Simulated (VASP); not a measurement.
Results of a VASP single-point calculation on LuN (strained measured structure)

POSCAR

```
Lu N
 1.0000000000000000
     0.0000000000000000    2.3210555589999999    2.3210555589999999
     2.3210555589999999    0.0000000000000000    2.3210555589999999
     2.3210555589999999    2.3210555589999999    0.0000000000000000
 Lu  N
   1   1
Cartesian
  0.0000000000000000  0.0000000000000000  0.0000000000000000
  2.3210555589999999  2.3210555589999999  2.3210555589999999
```

```yaml
gap_between_bands_v_and_c: 0.48 eV
least_direct_gap: 1.04 eV
```

Band v is the last that the valence electrons fill when counted band by band, and c is the next. Levels in eV from the top of v:

```json
{"point": "Γ", "v−1": "0.00", "v": "0.00", "c": "4.06", "c+1": "4.06"}
{"point": "X", "v−1": "-0.56", "v": "-0.56", "c": "0.48", "c+1": "8.75"}
{"point": "K", "v−1": "-2.09", "v": "-1.64", "c": "3.20", "c+1": "8.02"}
{"point": "L", "v−1": "-2.73", "v": "-2.73", "c": "7.32", "c+1": "8.13"}
{"point": "W", "v−1": "-1.99", "v": "-1.99", "c": "5.16", "c+1": "5.16"}
```

Which of these levels of theory gave these results?
A. PBE with spin–orbit coupling
B. PBE
C. PBEsol
D. HSE06
E. LDA
F. r²SCAN
G. PBE0

F.

The INCAR was:

```
IBRION = -1
METAGGA = R2SCAN
NELM = 120
ISMEAR = -1
EDIFF = 1E-7
ISIF = 2
LWAVE = .FALSE.
NBANDS = 14
SIGMA = 0.02
ALGO = Normal
ENCUT = 520
NSW = 0
LREAL = .FALSE.
PREC = Accurate
LASPH = .TRUE.
LCHARG = .FALSE.
```

The r2SCAN single point behind this (2 atoms in its input) took 37 s of wall time on one MPI rank of Intel Xeon Platinum 8488C. Launch command: `mpirun -np 1 vasp_std`. The host was shared with other jobs, which can slow a run.
